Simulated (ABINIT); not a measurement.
# Cr2C (P-3m1) in ABINIT: a series of runs

The runs below take Cr2C through band structure, with PBEsol, LDA.

Program: ABINIT 10.8.3 (patched build). These are calculated values, not measurements. Logs are shortened: lines on timing, memory, paths and dates and some standing lists are left out, and cuts for length are marked. The log counts tension as positive stress, the text compression.

## Step 1: The structure

Symmetry: P-3m1, No. 164, trigonal system. The conventional cell has a = 2.816 Å, b = 2.816 Å, c = 4.231 Å, α = 90.00°, β = 90.00°, γ = 120.00°. Cr (site symmetry 3m) has 3 C at 1.95 Å as nearest neighbours. Around C (site symmetry -3m) lie 6 Cr at 1.95 Å.

The cell comes from a database or a generator and needn't be the stable form of this composition.

## Step 2: Band structure, PBEsol, collinear spin, ferromagnetic start

run.abi reads:

```
# Datasets: ground state, then fixed potential
ndtset 2

# Pseudopotentials
pp_dirpath "./"
pseudos "Cr.GGA_PBE-JTH.xml, C.GGA_PBE-JTH.xml"

# Structure
acell 3*1.0 Angstrom
rprim
     2.8155361820     0.0000000000     0.0000000000
    -1.4077680910     2.4383258589     0.0000000000
     0.0000000000     0.0000000000     4.2309159700
ntypat 2
znucl 24 6
natom 3
typat 1 1 2
xred
     0.3333333333     0.6666666667     0.7532927000
     0.6666666667     0.3333333333     0.2467073000
     0.0000000000     0.0000000000     0.5000000000

# Plane-wave basis
ecut 23.0
pawecutdg 45.0
pawxcdev 0

# Exchange and correlation
ixc -116133

# Bands and occupations
occopt 3
tsmear 0.05 eV

# Spin
nsppol 2
spinat
     0.0000000000     0.0000000000     3.0000000000
     0.0000000000     0.0000000000     3.0000000000
     0.0000000000     0.0000000000     0.0000000000

# SCF cycle
nstep 100

# Output
iomode 3
prtwf 0
prteig 0
prtebands 0
enunit 1
prtden1 1

# Dataset 1
kptopt1 1
ngkpt1 9 9 5
nshiftk1 1
shiftk1 0.0 0.0 0.0
nband1 22
tolvrs1 1.0e-9

# Dataset 2: bands along G-M-K-G-A-L-H-A
iscf2 -2
getden2 1
nband2 28
nbdbuf2 4
tolwfr2 1.0e-11
kptopt2 -7
ndivsm2 5
prteig2 1
prtvol2 -3
kptbounds2
     0.0000000000     0.0000000000     0.0000000000
     0.5000000000     0.0000000000     0.0000000000
     0.3333333333     0.3333333333     0.0000000000
     0.0000000000     0.0000000000     0.0000000000
     0.0000000000     0.0000000000     0.5000000000
     0.5000000000     0.0000000000     0.5000000000
     0.3333333333     0.3333333333     0.5000000000
     0.0000000000     0.0000000000     0.5000000000
```

Potentials or basis: JTH PAW PBE v2.0.

Started as:

```console
abinit run.abi > log 2>&1
```

run.abo:

```text
.Version 10.8.3 of ABINIT
 DATASET    1 : space group P-3 m 1 (#164); Bravais hP (primitive hexag.)
================================================================================
 Values of the parameters that define the memory need for DATASET  1.
     intxc =       0    ionmov =       0      iscf =      17    lmnmax =      18
     lnmax =       6     mgfft =      36  mpssoang =       3    mqgrid =    3001
     natom =       3  nloc_mem =       2    nspden =       2   nspinor =       1
    nsppol =       2      nsym =      12    n1xccc =       1    ntypat =       2
    occopt =       3   xclevel =       2
       mpw =        1044          nfft =       20736          nkpt =          50
 PAW method is used; the additional fine FFT grid is defined by:
   mgfftf=        50    nfftf =     64800
================================================================================
================================================================================

 DATASET    2 : space group P-3 m 1 (#164); Bravais hP (primitive hexag.)
================================================================================
 Values of the parameters that define the memory need for DATASET  2.
     intxc =       0    ionmov =       0      iscf =      -2    lmnmax =      18
     lnmax =       6     mgfft =      36  mpssoang =       3    mqgrid =    3001
     natom =       3  nloc_mem =       2    nspden =       2   nspinor =       1
    nsppol =       2      nsym =      12    n1xccc =       1    ntypat =       2
    occopt =       3   xclevel =       2
       mpw =        1049          nfft =       20736          nkpt =          54
 PAW method is used; the additional fine FFT grid is defined by:
   mgfftf=        50    nfftf =     64800
================================================================================
================================================================================

--------------------------------------------------------------------------------
------------- Echo of variables that govern the present computation ------------
--------------------------------------------------------------------------------
 -outvars: echo values of preprocessed input variables --------
            acell      1.8897261259E+00  1.8897261259E+00  1.8897261259E+00 Bohr
              amu      5.19961000E+01  1.20110000E+01
             ecut      2.30000000E+01 Hartree
           enunit           1
           getden1          0
           getden2          1
             iscf1         17
             iscf2         -2
              ixc     -116133
           jdtset        1    2
           kptopt1          1
           kptopt2         -7
         kptrlatt        9    0    0      0    9    0      0    0    5
          kptrlen1     3.99763622E+01
          kptrlen2     3.00000000E+01
            natom           3
            nband1         22
            nband2         28
           nbdbuf1          0
           nbdbuf2          4
           ndtset           2
           ndivsm1          0
           ndivsm2          5
            ngfft          24      24      36
          ngfftdg          36      36      50
             nkpt1         50
             nkpt2         54
           nspden           2
           nsppol           2
            nstep         100
             nsym          12
           ntypat           2
           occopt           3
        pawecutdg      4.50000000E+01 Hartree
         pawxcdev           0
        prtebands           0
           prteig1          0
           prteig2          1
           prtvol1          0
           prtvol2         -3
[... 1400 lines left out ...]
...

 Integrated electronic and magnetization densities in atomic spheres:
 ------------------------------------------------------------------------------------------------------------
 Radius=ratsph(iatom), smearing ratsm=  0.0000. Diff(up-dn)=approximate z local magnetic moment.
    Atom    Radius    up_density   dn_density  Total(up+dn)  Diff(up-dn)
    1 Cr   2.10818     6.137841     6.137842     12.275683    -0.000001
    2 Cr   2.10818     6.137841     6.137842     12.275683    -0.000001
    3  C   1.50737     1.274582     1.274582      2.549164     0.000000
 ------------------------------------------------------------------------------------------------------------
  Sum:                13.550264    13.550267     27.100530    -0.000003
 Total magnetization (from the atomic spheres):               -0.000003
 Total magnetization (exact up - dn):                         -0.000002

================================================================================

 ----iterations are completed or convergence reached----

 Mean square residual over all n,k,spin=   65.195E-13; max=  99.962E-13
 reduced coordinates (array xred) for    3 atoms
       0.333333333333      0.666666666667      0.753292700000
       0.666666666667      0.333333333333      0.246707300000
       0.000000000000      0.000000000000      0.500000000000

 cartesian coordinates (angstrom) at end:
    1      0.00000000000000     1.62555057260000     3.18711811451442
    2      1.40776809100000     0.81277528630000     1.04379785548558
    3      0.00000000000000     0.00000000000000     2.11545798500000
 length scales=  1.889726125908  1.889726125908  1.889726125908 bohr
              =  1.000000000000  1.000000000000  1.000000000000 angstroms
 Eigenvalues (   eV  ) for nkpt=  54  k points, SPIN UP:
 kpt#   1, nband= 28, wtk=  1.00000, kpt=  0.0000  0.0000  0.0000 (reduced coord)
 -61.43901  -61.32625  -33.11559  -32.72684  -32.72684  -32.63574  -32.63574  -32.52805
  -3.38145    3.71299    6.50757    6.50757    8.09067    9.56576    9.56576    9.62866
   9.67079    9.67079   10.84356   10.84356   12.94428   16.60046   16.60046   21.50167
  22.82617   27.89547   27.89547   29.78479
 kpt#   2, nband= 28, wtk=  1.00000, kpt=  0.0556  0.0000  0.0000 (reduced coord)
 -61.43706  -61.32582  -33.11040  -32.73606  -32.73064  -32.64474  -32.63619  -32.53068
  -3.31894    3.78432    6.32335    6.51291    8.11699    9.44304    9.58414    9.59212
   9.65795    9.70892   10.91587   10.99571   13.03049   16.49305   16.55926   21.69101
  22.85445   27.38353   27.85145   30.10221
 kpt#   3, nband= 28, wtk=  1.00000, kpt=  0.1111  0.0000  0.0000 (reduced coord)
 -61.43136  -61.32464  -33.09501  -32.76256  -32.74117  -32.67052  -32.63771  -32.53856
  -3.13640    3.99112    5.88998    6.51955    8.11156    9.12942    9.43817    9.53473
   9.77733    9.89746   11.08581   11.39564   13.24388   16.20679   16.43201   22.20770
  22.92659   26.33511   27.74468   29.61265
 kpt#   4, nband= 28, wtk=  1.00000, kpt=  0.1667  0.0000  0.0000 (reduced coord)
 -61.42243  -61.32303  -33.07047  -32.80331  -32.75669  -32.70946  -32.64080  -32.55167
[... 238 lines left out ...]
 kpt#  52, nband= 28, wtk=  1.00000, kpt=  0.0667  0.0667  0.5000 (reduced coord)
 -61.37818  -61.37731  -32.87141  -32.83411  -32.69439  -32.69303  -32.68674  -32.68226
  -2.68028    3.04338    5.94871    6.27585    8.45465    8.55154    8.88080    9.15842
  10.73244   10.92939   11.17766   11.17995   15.16156   15.60325   15.97486   20.10708
  25.06447   25.36520   27.35075   28.41310
 kpt#  53, nband= 28, wtk=  1.00000, kpt=  0.0333  0.0333  0.5000 (reduced coord)
 -61.38192  -61.38100  -32.85109  -32.81696  -32.68796  -32.68716  -32.68012  -32.67899
  -2.83112    2.78041    6.16190    6.25284    8.53158    8.71938    9.00593    9.01875
  10.79195   10.84700   11.18501   11.18921   15.01249   15.70436   15.78010   19.73410
  24.88337   25.50871   28.45870   28.90972
 kpt#  54, nband= 28, wtk=  1.00000, kpt=  0.0000  0.0000  0.5000 (reduced coord)
 -61.38323  -61.38228  -32.84427  -32.81181  -32.68575  -32.68575  -32.67682  -32.67682
  -2.88285    2.68993    6.23882    6.23882    8.52143    8.91147    8.96927    8.96927
  10.81530   10.81530   11.19296   11.19296   14.91818   15.74400   15.74400   19.59106
  24.82042   25.54289   28.91322   28.91322
 Eigenvalues (   eV  ) for nkpt=  54  k points, SPIN DOWN:
 kpt#   1, nband= 28, wtk=  1.00000, kpt=  0.0000  0.0000  0.0000 (reduced coord)
 -61.43901  -61.32625  -33.11559  -32.72684  -32.72684  -32.63574  -32.63574  -32.52805
  -3.38145    3.71299    6.50757    6.50757    8.09067    9.56576    9.56576    9.62866
   9.67079    9.67079   10.84356   10.84356   12.94428   16.60046   16.60046   21.50167
  22.82617   27.89547   27.89547   29.78479
 kpt#   2, nband= 28, wtk=  1.00000, kpt=  0.0556  0.0000  0.0000 (reduced coord)
 -61.43706  -61.32582  -33.11040  -32.73606  -32.73064  -32.64474  -32.63619  -32.53068
  -3.31894    3.78432    6.32335    6.51291    8.11699    9.44303    9.58414    9.59212
   9.65795    9.70892   10.91587   10.99571   13.03049   16.49305   16.55926   21.69102
  22.85445   27.38353   27.85145   30.10221
 kpt#   3, nband= 28, wtk=  1.00000, kpt=  0.1111  0.0000  0.0000 (reduced coord)
 -61.43136  -61.32464  -33.09502  -32.76256  -32.74117  -32.67052  -32.63771  -32.53856
  -3.13640    3.99112    5.88998    6.51955    8.11156    9.12942    9.43817    9.53473
   9.77732    9.89746   11.08581   11.39564   13.24388   16.20679   16.43201   22.20771
  22.92659   26.33511   27.74468   29.61265
 kpt#   4, nband= 28, wtk=  1.00000, kpt=  0.1667  0.0000  0.0000 (reduced coord)
 -61.42243  -61.32303  -33.07048  -32.80331  -32.75669  -32.70947  -32.64080  -32.55167
[... 239 lines left out ...]
 -61.37818  -61.37731  -32.87141  -32.83411  -32.69439  -32.69303  -32.68674  -32.68226
  -2.68028    3.04338    5.94871    6.27585    8.45465    8.55154    8.88080    9.15842
  10.73244   10.92939   11.17766   11.17995   15.16156   15.60325   15.97486   20.10708
  25.06447   25.36520   27.35075   28.41310
 kpt#  53, nband= 28, wtk=  1.00000, kpt=  0.0333  0.0333  0.5000 (reduced coord)
 -61.38193  -61.38100  -32.85109  -32.81696  -32.68796  -32.68716  -32.68012  -32.67900
  -2.83112    2.78041    6.16190    6.25284    8.53158    8.71938    9.00593    9.01875
  10.79194   10.84700   11.18501   11.18921   15.01249   15.70436   15.78010   19.73410
  24.88336   25.50871   28.45870   28.90972
 kpt#  54, nband= 28, wtk=  1.00000, kpt=  0.0000  0.0000  0.5000 (reduced coord)
 -61.38323  -61.38228  -32.84427  -32.81181  -32.68575  -32.68575  -32.67682  -32.67682
  -2.88285    2.68993    6.23882    6.23882    8.52143    8.91147    8.96927    8.96927
  10.81530   10.81530   11.19296   11.19296   14.91818   15.74400   15.74400   19.59106
  24.82042   25.54289   28.91322   28.91322

== END DATASET(S) ==============================================================
================================================================================

 -outvars: echo values of variables after computation  --------
            acell      1.8897261259E+00  1.8897261259E+00  1.8897261259E+00 Bohr
           etotal1    -1.8044827056E+02
            fcart1    -1.6869332590E-29 -8.7655623405E-29 -3.9652417952E-03
                      -1.6869332590E-29 -8.7655623405E-29  3.9652417952E-03
                       3.3738665179E-29  1.7531124681E-28 -0.0000000000E+00
            rprim      2.8155361820E+00  0.0000000000E+00  0.0000000000E+00
                      -1.4077680910E+00  2.4383258589E+00  0.0000000000E+00
                       0.0000000000E+00  0.0000000000E+00  4.2309159700E+00
           strten1     1.9503420079E-04  1.9503420024E-04  1.6709925046E-04
                       0.0000000000E+00  0.0000000000E+00  0.0000000000E+00
           xangst      2.6236078168E-17  1.6255505726E+00  3.1871181145E+00
                       1.4077680910E+00  8.1277528630E-01  1.0437978555E+00
                       0.0000000000E+00  0.0000000000E+00  2.1154579850E+00
             xred      3.3333333333E-01  6.6666666667E-01  7.5329270000E-01
                       6.6666666667E-01  3.3333333333E-01  2.4670730000E-01
                       0.0000000000E+00  0.0000000000E+00  5.0000000000E-01
 Calculation completed.
```

It took 4.5 min on 1 thread of Arm Neoverse V1, shared host; peak memory 0.18 GiB.

What came out:

| Quantity | Value |
| --- | --- |
| Free energy | -4910.2476 eV |
| Pressure | -5.5 GPa |
| Largest force | 0.204 eV/Å |
| Band gap on the k mesh | none (metal or under the smearing width) |
| Net moment | 0.00 μB per cell |
| Valence electrons inside the program's atomic spheres | Cr 12.28; C 2.55 |

Forces in eV/Å, atoms in the order of the input:
```
Cr   0.000  0.000 -0.204
Cr   0.000  0.000  0.204
C    0.000  0.000  0.000
```

Levels at the corners of the path, in eV from the Fermi level:
Spin up:
| point | band 14 | band 15 | band 16 | band 17 | band 18 | band 19 |
| --- | --- | --- | --- | --- | --- | --- |
| Γ | -0.88 | -0.88 | -0.82 | -0.77 | -0.77 | 0.40 |
| M | -2.41 | -1.00 | 0.70 | 1.07 | 1.43 | 1.92 |
| K | -2.33 | -2.33 | 1.01 | 1.01 | 1.14 | 1.63 |
| Γ | -0.88 | -0.88 | -0.82 | -0.77 | -0.77 | 0.40 |
| A | -1.53 | -1.47 | -1.47 | 0.37 | 0.37 | 0.75 |
| L | -1.94 | -1.17 | -0.37 | 0.65 | 0.86 | 1.11 |
| H | -1.82 | -1.82 | -0.27 | 0.46 | 0.46 | 2.24 |
| A | -1.53 | -1.47 | -1.47 | 0.37 | 0.37 | 0.75 |
Spin down:
```
point  band 13  band 14  band 15  band 16  band 17  band 18  band 19  band 20
    Γ    -2.35    -0.88    -0.88    -0.82    -0.77    -0.77     0.40     0.40
    M    -3.77    -2.41    -1.00     0.70     1.07     1.43     1.92     1.97
    K    -2.99    -2.33    -2.33     1.01     1.01     1.14     1.63     1.63
    Γ    -2.35    -0.88    -0.88    -0.82    -0.77    -0.77     0.40     0.40
    A    -1.92    -1.53    -1.47    -1.47     0.37     0.37     0.75     0.75
    L    -2.75    -1.94    -1.17    -0.37     0.65     0.86     1.11     1.61
    H    -1.83    -1.82    -1.82    -0.27     0.46     0.46     2.24     2.24
    A    -1.92    -1.53    -1.47    -1.47     0.37     0.37     0.75     0.75
```

Caveat: the starting moments collapsed, and a magnetic state may lie lower; the PAW data sets were made with another functional, which shifts forces and pressure a little.

## Step 3: Band structure, LDA, collinear spin, ferromagnetic start

run.abi, as its differences from that of step 2:

```diff
@@ -5,3 +5,3 @@
 pp_dirpath "./"
-pseudos "Cr.GGA_PBE-JTH.xml, C.GGA_PBE-JTH.xml"
+pseudos "Cr.LDA_PW-JTH.xml, C.LDA_PW-JTH.xml"
 
@@ -25,6 +25,5 @@
 pawecutdg 45.0
-pawxcdev 0
 
 # Exchange and correlation
-ixc -116133
+ixc 7
 
@@ -54,3 +53,3 @@
 kptopt1 1
-ngkpt1 9 9 5
+ngkpt1 11 11 6
 nshiftk1 1
```

Potentials or basis: JTH PAW LDA v2.0.

Started as:

```console
abinit run.abi > log 2>&1
```

It took 4.2 min on 1 thread of Arm Neoverse V1, shared host; peak memory 0.17 GiB.

The run converged. Its results:

| Quantity | Value |
| --- | --- |
| Free energy | -4920.3328 eV |
| Pressure | -9.3 GPa |
| Largest force | 0.217 eV/Å |
| Band gap on the k mesh | none (metal or under the smearing width) |
| Net moment | 0.00 μB per cell |
| Valence electrons inside the program's atomic spheres | Cr 12.29; C 2.56 |

Forces on the atoms (eV/Å):
```
Cr   0.000  0.000 -0.217
Cr   0.000  0.000  0.217
C    0.000  0.000  0.000
```

Stress tensor (GPa, compression positive):
```
-9.50  0.00  0.00
 0.00 -9.50  0.00
 0.00  0.00 -8.99
```

Levels at the corners of the path, in eV from the Fermi level:
Spin up:
| point | band 14 | band 15 | band 16 | band 17 | band 18 | band 19 |
| --- | --- | --- | --- | --- | --- | --- |
| Γ | -0.88 | -0.88 | -0.82 | -0.78 | -0.78 | 0.38 |
| M | -2.37 | -0.99 | 0.69 | 1.07 | 1.41 | 1.91 |
| K | -2.31 | -2.31 | 0.99 | 0.99 | 1.12 | 1.62 |
| Γ | -0.88 | -0.88 | -0.82 | -0.78 | -0.78 | 0.38 |
| A | -1.51 | -1.48 | -1.48 | 0.38 | 0.38 | 0.73 |
| L | -1.90 | -1.14 | -0.37 | 0.64 | 0.85 | 1.09 |
| H | -1.80 | -1.80 | -0.28 | 0.44 | 0.44 | 2.22 |
| A | -1.51 | -1.48 | -1.48 | 0.38 | 0.38 | 0.73 |
Spin down:
| point | band 12 | band 13 | band 14 | band 15 | band 16 | band 17 | band 18 | band 19 | band 20 | band 21 |
| --- | --- | --- | --- | --- | --- | --- | --- | --- | --- | --- |
| Γ | -3.92 | -2.26 | -0.88 | -0.88 | -0.82 | -0.78 | -0.78 | 0.38 | 0.38 | 2.47 |
| M | -4.36 | -3.74 | -2.37 | -0.99 | 0.69 | 1.07 | 1.41 | 1.91 | 1.95 | 2.34 |
| K | -4.14 | -2.96 | -2.31 | -2.31 | 0.99 | 0.99 | 1.12 | 1.62 | 1.62 | 2.47 |
| Γ | -3.92 | -2.26 | -0.88 | -0.88 | -0.82 | -0.78 | -0.78 | 0.38 | 0.38 | 2.47 |
| A | -4.19 | -1.91 | -1.51 | -1.48 | -1.48 | 0.38 | 0.38 | 0.73 | 0.73 | 4.43 |
| L | -3.99 | -2.72 | -1.90 | -1.14 | -0.37 | 0.64 | 0.85 | 1.09 | 1.60 | 2.22 |
| H | -4.70 | -1.82 | -1.80 | -1.80 | -0.28 | 0.44 | 0.44 | 2.22 | 2.22 | 3.80 |
| A | -4.19 | -1.91 | -1.51 | -1.48 | -1.48 | 0.38 | 0.38 | 0.73 | 0.73 | 4.43 |

Caveat: the starting moments collapsed, and a magnetic state may lie lower.
